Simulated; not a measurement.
## SnS₂: competing structures

Theory: DFT PBE+D3(BJ), scalar-relativistic, plane waves, PAW. Settings: cutoff 420 eV, Γ-centred meshes spaced at most about 0.3 Å⁻¹, and about 0.25 Å⁻¹ or finer for metals (2π included), Gaussian smearing. No spin polarisation.

The zero of energy is the elements' standard structures at the same level; no fitted shifts are applied. The references include grey tin.

All energies are static (0 K, no zero-point motion). The comparison covers the computed candidates alone. Kohn–Sham gaps at this level usually fall short of measured ones. The zero gap of P3m1 may come from the functional, which often closes small gaps.

Invented guesses and database cells were relaxed alike, and ends that match in structure were merged. ΔE counts from the first row. Coordination counts S atoms around Sn (those within 1.25 times the shortest such distance or 1.15 times the sum of covalent radii; a plus sign parts nearer from farther groups). The ends were matched against large subsets of the Crystallography Open Database and the Materials Project, so a missing match doesn't prove that a structure is unreported.

```json
{"#": "1", "reached from": "a measured cell (COD)", "type and space group": "cadmium iodide, P-3m1 (No. 164)", "atoms": "3", "Å³/atom": "22.6", "coordination": "Sn 6", "ΔE (meV/atom)": "0", "gap on mesh (eV)": "1.28", "in databases": "COD"}
{"#": "2", "reached from": "a Materials Project cell", "type and space group": "P6_3mc (No. 186)", "atoms": "6", "Å³/atom": "22.6", "coordination": "Sn 6", "ΔE (meV/atom)": "1", "gap on mesh (eV)": "1.14", "in databases": "Materials Project"}
{"#": "3", "reached from": "sheets of the GaS2 type stacked, one a cell", "type and space group": "P3m1 (No. 156)", "atoms": "3", "Å³/atom": "25.8", "coordination": "Sn 1+3", "ΔE (meV/atom)": "490", "gap on mesh (eV)": "0.00", "in databases": "no match"}
```

The first two are tied within the noise. The first: Space group P-3m1 (No. 164), trigonal, a = 3.668 Å, c = 5.827 Å. Sn is surrounded by 6 S at 2.58 Å; S has 3 Sn at 2.58 Å. Its energy over the elements is −0.462 eV/atom. It is a structure that the Crystallography Open Database (COD) lists.

```
Sn S
1.0
     3.66815    0.00000    0.00000
    -1.83408    3.17671    0.00000
     0.00000    0.00000    5.82721
Sn S
1 2
Direct
  0.00000 0.00000 0.00000
  0.33333 0.66667 0.25374
  0.66667 0.33333 0.74626
```

The second: Space group P6_3mc (No. 186), hexagonal, a = 3.669 Å, c = 11.652 Å. Around Sn lie 6 S at 2.58 Å; S on its first site has 3 Sn at 2.58 Å; around S on its second site lie 3 Sn at 2.58 Å. Counting S atoms around Sn, the first and the second both have Sn 6. Cells relaxed within their symmetry can be saddle points.

The two lowest structures share sixfold-coordinated Sn, almost the same in-plane lattice constant and the same volume per atom, while the c axis doubles. This points to two stackings of one octahedral layer. Strong Sn–S bonds lie within the layers and only weak contacts join them, so restacking costs almost nothing, and the calculation can't say which polytype is preferred. The gap differs more, 1.28 against 1.14 eV, probably because stacking changes the overlap of S p states across the interlayer space, though the sampling of the band edges may contribute.

The P3m1 sheet lies 490 meV/atom higher, which puts it slightly above the elements as well. Fourfold coordination alone needn't be so costly for a group 14 disulfide, as tetrahedral SiS₂ and GeS₂ show. The 1+3 pattern instead suggests one S bound to a single Sn and the other shared by three, leaving the terminal S underbonded. The result therefore counts against this particular sheet, not against tetrahedral SnS₂ networks in general.
